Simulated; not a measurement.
Runs of the program on EuNi2As2. It takes space group I4/mmm (No. 139, tetragonal). The conventional cell has a = 4.087 Å, b = 4.087 Å, c = 10.127 Å, α = 90.00°, β = 90.00°, γ = 90.00°. Around Eu (site symmetry 4/mmm) lie 8 As at 3.20 Å and 8 Ni at 3.25 Å. As (site symmetry 4mm) is surrounded by 4 Ni at 2.35 Å. Around Ni (site symmetry -4m2) lie 4 As at 2.35 Å. The cell is a database's computed one.

| task | level | spin | cell | k mesh | cutoff (eV) | points for each segment of the path | gap on the mesh (eV) | pressure (GPa) | moment (μB) | largest force (eV/Å) |
| --- | --- | --- | --- | --- | --- | --- | --- | --- | --- | --- |
| band structure | PBEsol | non-collinear, ferromagnetic start, SOC | as given | 7 × 7 × 7 | 420 | 14 | none | -3.8 | (b) | 0.15 |
| band structure | r2SCAN | collinear, ferromagnetic start | as given | 9 × 9 × 9 | 500 | 14 | none | -0.4 | 6.88 | 0.01 |
| band structure | BLYP | collinear, ferromagnetic start | as given | 9 × 9 × 9 | 420 | 14 | none | 8.7 | 6.82 | 0.37 |
| band structure | RPBE | collinear, ferromagnetic start | as given | 9 × 9 × 9 | 420 | 14 | none | 5.0 | 6.83 | (a) |
| relaxation of cell and atoms | BLYP | collinear, ferromagnetic start | relaxed | 9 × 9 × 9 | 420 | - | - | 0.0 | 6.87 | - |

Alike in all rows: potentials or basis built-in PAW; smearing fermi-dirac 0.05 eV.

Estimate the missing entries.

(a) 0.43; (b) 6.73.

Caveats: without U or exact exchange the f levels are misplaced, which can close gaps and shift moments and volumes; the PAW data sets come from PBE, with cores solved anew for the run's functional, which leaves a small shift of forces and pressure; spin-orbit coupling is left out, which moves the levels of the heavy elements (some runs); the thresholds are loose for stress (some runs); the magnetic or orbital state may not be the lowest (some runs); the plane-wave basis is chosen anew once the cell has moved, so the energies of steps on either side of that aren't comparable (some runs).

A k mesh can miss the band edges, and rows without SOC leave out spin-orbit coupling on As, Eu.

A gap of «none» marks a metal or a gap under the smearing width.

Runs at the PBE level aren't shown here.

Wall times with 5 atoms in the input: BLYP band structure, 62 s; RPBE band structure, 75 s; r2SCAN band structure, 2.9 min; BLYP cell relaxation, 4 min; PBEsol band structure with spin-orbit coupling, 6.7 min. They ran on 2 threads of AMD EPYC 7R43 (Zen 3) or Intel Xeon Platinum 8175M (Skylake/Cascade Lake). Launch command: `dft run input.yaml --threads 2 --pin off --max-ram 5632MiB --backend cpu --events-out ev --progress --plain --runs-dir out`. Each time covers all that its run computed. The hosts were shared, so the times are rough. The program was a development build.
